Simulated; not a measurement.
**NaCoO2: the cell at several levels of theory**

An exercise on one series of results from a longer session: the logs are not shown, and one member is left open.

The runs shown are made with an electronic-structure code. PAW datasets, plane waves, zero pressure. Spin-unpolarised throughout; all numbers are computed.

## Starting point

The symmetry is R-3m (No. 166, trigonal); conventional cell a = 2.881 Å, c = 15.440 Å, 9.25 Å³ an atom. Near Na stand 6 O at 2.30 Å; near Co stand 6 O at 1.93 Å; near O stand 3 Co at 1.93 Å and 3 Na at 2.30 Å.

Structure file:

```cif
data_structure
_symmetry_space_group_name_H-M 'P 1'
_symmetry_Int_Tables_number 1
_cell_length_a 5.4088
_cell_length_b 5.4088
_cell_length_c 5.4088
_cell_angle_alpha 30.895
_cell_angle_beta 30.895
_cell_angle_gamma 30.895
_cell_volume 37.00
loop_
_atom_site_label
_atom_site_type_symbol
_atom_site_fract_x
_atom_site_fract_y
_atom_site_fract_z
_atom_site_occupancy
Na1 Na 0.00000 0.00000 0.00000 1
Co1 Co 0.50000 0.50000 0.50000 1
O1 O 0.23059 0.23059 0.23059 1
O2 O 0.76941 0.76941 0.76941 1
```

The first run:

input.yaml reads:

```yaml
crystal:
  lattice:
    - [1.4406845822, 0.8317796313, 5.146655142]
    - [-1.4406845822, 0.8317796313, 5.146655142]
    - [0.0, -1.6635592627, 5.146655142]
  atoms:
    - { symbol: Na, position: [0.0, 0.0, 0.0] }
    - { symbol: Co, position: [0.5, 0.5, 0.5] }
    - { symbol: O, position: [0.23059294, 0.23059294, 0.23059294] }
    - { symbol: O, position: [0.76940706, 0.76940706, 0.76940706] }
kpoints:
  mp_grid: { grid: [10, 10, 10] }
hamiltonian:
  xc: pbe
scf:
  occupations: { method: fermi_dirac, width: 0.02 }
relax:
  f_tol: 0.005
  cell: {}
```

The run is started by

```
> dft run input.yaml --threads 4 --pin off --max-ram 7372MiB --backend cpu --events-out ev --progress --plain --runs-dir out
```

Steps of the session up to this table: Relaxation with PBE; r2SCAN: cell and atoms; Relaxing with PBEsol; LDA: cell and atoms; Relaxing with HSE06.

One of the session's tables, all rows but one given; the rest of the session is left out.

| level | a (Å) | c (Å) | volume (Å³/atom) |
| --- | --- | --- | --- |
| PBE | ? | ? | ? |
| r2SCAN | 2.882 | 15.481 | 9.276 |
| PBEsol | 2.890 | 15.366 | 9.261 |
| LDA | 2.858 | 15.068 | 8.882 |
| HSE06 | 2.868 | 15.589 | 9.254 |

Estimate the missing values for PBE.

As computed: a (Å): 2.927; c (Å): 15.595; volume (Å³/atom): 9.643. In the column «a (Å)» it is the highest.

Wall times with 4 atoms in the input: PBE relaxation, 16 s; LDA relaxation, 19 s; PBEsol relaxation, 22 s; r2SCAN relaxation, 30 s; HSE06 relaxation, 3.2 min. They ran on 4 threads of Arm Neoverse N1. Each time covers all that its run computed. The hosts were shared with other jobs. The program was a development build.
